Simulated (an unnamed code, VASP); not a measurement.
Given: the input of a run of VASP 6.6.1 on As.

File INCAR:

```
SYSTEM = As
  PREC = Accurate
  ENCUT = 520
  EDIFF = 1E-7
  ISMEAR = -1
  SIGMA = 0.05
  LREAL = .False.
  LASPH = .True.
  NELM = 60
  ALGO = Normal
  ISIF = 2
  LWAVE = .False.
  LCHARG = .False.
  GGA = PS
  NBANDS = 12
```

File KPOINTS:

```
Automatic mesh
0
Gamma
  9 9 9
  0 0 0
```

POSCAR

```
As
1.0
    1.8553776084      1.0712027616      3.4665688483
   -1.8553776084      1.0712027616      3.4665688483
    0.0000000000     -2.1424055233      3.4665688483
As
2
Direct
    0.2260000000      0.2260000000      0.2260000000
    0.7740000000      0.7740000000      0.7740000000
```

Potentials or basis: VASP PAW PBE potentials, release 64 (As).

Run with:

```sh
$ cat potpaw_PBE.64/As/POTCAR > POTCAR
$ mpirun -np 1 vasp_std > vasp.out
```

Task: Translate it to the unnamed code. Potentials there: unnamed-code PAW.

Result: As run (the cutoff follows the program's own potentials):

Contents of input.yaml:

```yaml
crystal:
  lattice:
    - [1.8553776084, 1.0712027616, 3.4665688483]
    - [-1.8553776084, 1.0712027616, 3.4665688483]
    - [0.0, -2.1424055233, 3.4665688483]
  atoms:
    - { symbol: As, position: [0.226, 0.226, 0.226] }
    - { symbol: As, position: [0.774, 0.774, 0.774] }
hamiltonian:
  xc: pbesol
  pseudopotentials: { kind: paw }
kpoints:
  mp_grid: { grid: [9, 9, 9] }
scf:
  occupations: { method: fermi_dirac, width: 0.05 }
output:
  forces: true
  stress: true
  eigenvalues: true
```

Potentials or basis: unnamed-code PAW.

Command:

```sh
$ dft run input.yaml --threads 1 --pin off --max-ram 3584MiB --backend cpu --events-out ev --progress --plain --runs-dir out
```

Both were run:

|  | VASP | unnamed code | unnamed code less VASP |
| --- | --- | --- | --- |
| gap on the k mesh at the Fermi level (eV) | none | none | - |
| pressure (GPa) | 4.3 | 3.7 | -0.52 |
| largest component of the traceless stress (GPa) | 1.48 | 1.32 | -0.156 |
| rms of the force components (eV/Å) | 0.429 | 0.382 | -0.0476 |

Atom by atom the forces differ by 0.048 eV/Å (rms over components). A gap of «none» marks a metal or a gap that the smearing closes. The two sets of potentials don't hold the same shells in valence.

Caveats: the PAW data sets were made with another functional, which shifts forces and pressure a little (VASP); the PAW data sets come from PBE, with cores solved anew for the run's functional, which leaves a small shift of forces and pressure (unnamed code).

How long it took:

|  | VASP | unnamed code |
| --- | --- | --- |
| wall time | not given | 4.4 s |
| run on | 1 core | 1 thread |
| processor | Intel Xeon 6975P-C (Granite Rapids) | Intel Xeon at 2.3 GHz |
| launch command | `mpirun -np 1 vasp_std > vasp.out` | `dft run input.yaml --threads 1 --pin off --max-ram 3584MiB --backend cpu --events-out ev --progress --plain --runs-dir out` |

Each run was timed once on a shared host, so it is rough. A run may also have computed things that aren't shown. The unnamed code was a development build.
